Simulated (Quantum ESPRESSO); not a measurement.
## TlCl under changes of volume

One of the cells (33.372 Å³/atom); the others are scaled copies at fixed shape and fractional positions:

```xyz
2
Lattice="0.0000 3.2196 3.2196 3.2196 0.0000 3.2196 3.2196 3.2196 0.0000" Properties=species:S:1:pos:R:3 pbc="T T T"
Tl    0.0000    0.0000    0.0000
Cl    3.2196    3.2196    3.2196
```

The cell comes from a database or a generator and needn't be the stable form of this composition.

```yaml
Program: Quantum ESPRESSO 7.5
Functional: PBE
Potentials_or_basis: SSSP 1.3 efficiency PBE
Cutoff: 748 eV
Density_cutoff: 5987 eV
k_mesh: 7 × 7 × 7
Occupations: fermi-dirac, width 0.05 eV
Spin: no spin polarisation
```

```tsv
volume (Å³/atom)	energy over the lowest point (meV/atom)	pressure (GPa)	gap on the mesh (eV)
31.370	23.57	2.3	2.54
32.037	14.63	1.7	2.61
32.705	?	?	?
33.372	3.58	0.7	2.72
34.040	0.98	0.2	2.78
34.707	0.00	-0.1	2.82
35.375	0.43	-0.5	2.87
```

Task: What does the run at 32.705 Å³/atom give?

Result: Energy over the lowest point 8.04 meV/atom; pressure 1.1 GPa; gap on the mesh 2.67 eV.

Worked out: A Birch-Murnaghan fit of order 3 (a polynomial in V^(-2/3)) to the other rows has its minimum at 34.82 Å³/atom with B0 = V·E''(V) = 17.5 GPa and B' = 5.8. It gives 8.05 meV/atom at 32.705 Å³/atom, against the run's 8.04, and -dE/dV = 1.3 GPa, against 1.1. A straight line through the other rows of the gap, of slope 2.73 eV per unit of ln V (its deformation potential), gives 2.66 eV, against the run's 2.67.

Energies are extrapolated to zero smearing.

Caveats: spin-orbit coupling is left out, which as a rule narrows the gap of such compounds by several tenths of an eV; an odd mesh through Γ misses points on the zone boundary, where band edges often lie.

Time and hardware: 7 timed runs behind this (PBE single point; inputs of 2 atoms) took 33 to 49 s of wall time each (median 43 s), on one thread of Arm Neoverse V1. Launch command: `OMP_NUM_THREADS=1 pw.x -in pw.in > pw.out`. The hosts were shared with other jobs.
